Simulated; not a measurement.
Consider a crystal of V2N in space group R-3m (No. 166), with V on 6c; N on 3b.

The calculation used DFT PBE, scalar-relativistic, plane waves, PAW. Cutoff 420 eV, Γ-centred mesh, Gaussian smearing, no spin polarisation.

The zero of energy is the elements' standard structures at the same level (N₂ as a molecule); no fitted shifts are applied.

**Question.** Which cell and coordinates does it relax to?

**Answer.**

Space group R-3m:H (No. 166). a = 2.856 Å, b = 2.856 Å, c = 13.569 Å, α = 90.00°, β = 90.00°, γ = 120.00°
| atom | site | symmetry | x | y | z |
| --- | --- | --- | --- | --- | --- |
| V | 6c | 3m | 0.3333 | 0.6667 | 0.9161 |
| N | 3b | -3m | 0.6667 | 0.3333 | 0.8333 |

It has the anti-cadmium chloride type. V has 3 N at 1.99 Å and 12 V at 2.79–2.86 Å; N is surrounded by 6 V at 1.99 Å. Another local minimum with the same sites may exist.

**Question.** Where does its energy lie, and is it a metal?

**Answer.** The formation energy is −0.83 eV/atom and the gap on the 18×18×18 mesh of the 3-atom cell is 0 eV (a metal).

The last run used Gaussian smearing of 0.10 eV. Trial moments died out on the coarse mesh, so the last step has no spin; another magnetic start might hold. A structure relaxed within its symmetry needn't be a true minimum. Another cell of V2N relaxed alike, in P-31m (a Materials Project cell), lies 146 meV/atom lower, so this cell isn't the stable form at this level.

Wall-clock times, where recorded: PBE single point (3 atoms), 16 s; PBE cell relaxation (3 runs, 3 to 9 atoms), 74 s to 6.5 min each. They ran on one thread of Intel Xeon at 2.7 GHz. Launch command: `dft run input.yaml --threads 1 --pin off --max-ram 2560MiB --backend cpu --events-out ev --progress --plain --runs-dir out`. This isn't a like-for-like benchmark. The hosts were shared, so the times are rough. The program was a development build.
